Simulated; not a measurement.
YAs, one cell by several methods

```yaml
crystal:
  lattice:
    - [0.00000, 2.89300, 2.89300]
    - [2.89300, 0.00000, 2.89300]
    - [2.89300, 2.89300, 0.00000]
  atoms:
    - { symbol: Y, position: [0.00000, 0.00000, 0.00000] }
    - { symbol: As, position: [0.50000, 0.50000, 0.50000] }
```

Atom numbers follow the list: Y1, As2.

The conventional cell has a = 5.786 Å, b = 5.786 Å, c = 5.786 Å, α = 90.00°, β = 90.00°, γ = 90.00°. Y (atom 1) has 6 As at 2.89 Å as nearest neighbours. As (atom 2) has 6 Y at 2.89 Å as nearest neighbours.

The cell is COD entry 9008767, as deposited and not checked against the literature; nothing was relaxed.

All numbers are computed: DFT, PBE, PAW with the program's default frozen-core files, scalar-relativistic; DFT, PBE, all-electron PAW with datasets made for the crystal, scalar-relativistic; DFT, PBE, all-electron LAPW, scalar-relativistic.

For PAW: a Γ-centred 12×12×12 k mesh, Fermi–Dirac smearing of 0.05 eV, cutoff 420 eV, no spin polarisation. The crystal-made all-electron datasets (AE datasets) take a cutoff of 300 eV at this cell. LAPW targets a basis error of 0.25 meV/atom. The runs share mesh, smearing and spin set-up. Plane-wave (PAW) pressures include the program's estimate of the Pulay term.

Stress and pressure are positive in compression.

Levels count from the Fermi level.

```csv
quantity,PAW,AE datasets,LAPW
pressure (GPa),1.60,1.60,1.60
highest filled level at Γ (eV),-11.022,-11.022,-11.022
lowest empty level at Γ (eV),0.465,0.466,0.466
highest filled level at U (eV),-1.477,-1.476,-1.476
lowest empty level at U (eV),1.320,1.320,1.320
```

PAW's pressure differs from the LAPW value by about 0.01 GPa or less.

Timing: 3 timed runs behind this (inputs of 2 atoms) took 13 to 32 s of wall time each, on one thread (processor not recorded). Launch command: `dft run input.yaml --threads 1 --pin off --max-ram 2048MiB --backend cpu --events-out ev --progress --plain --runs-dir out`. The program was a development build.
